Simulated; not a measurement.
MoSeS, a slab with vacuum:

```
Mo Se S
1.0
     3.24981    0.00000    0.00000
    -1.62490    2.81442    0.00000
     0.00000    0.00000   22.18204
Mo Se S
2 2 2
Direct
  0.66667 0.33333 0.45028
  0.33333 0.66667 0.15159
  0.33333 0.66667 0.37457
  0.33333 0.66667 0.52594
  0.66667 0.33333 0.22068
  0.66667 0.33333 0.08254
```

Base run:

- Program: an electronic-structure code
- Functional: PBEsol
- Potentials or basis: built-in PAW
- Cutoff: 420 eV (not typed: the program's choice for these potentials)
- k mesh: 9 × 9 × 2
- Occupations: fermi-dirac, width 0.05 eV
- Spin: no spin polarisation
- Hubbard terms: Mo d U = 6 eV

Its results: band gap on the k mesh 0.19 eV, direct; largest force 0.209 eV/Å.

Task: The run is repeated on the same cell with these changes: hubbard terms from Mo d U = 6 eV to Mo d U = 2 eV. What comes out?

Result: Band gap on the k mesh 0.61 eV, direct; largest force 0.176 eV/Å.

Caveats: the PAW data sets come from PBE, with cores solved anew for the run's functional, which leaves a small shift of forces and pressure.

Time and hardware: of two timed runs behind this (PBEsol+U band structure; inputs of 6 atoms), the shorter needed 54 s of wall time and the longer 57 s, on 2 threads of Arm Neoverse V2. The hosts were shared, and the program was a development build.
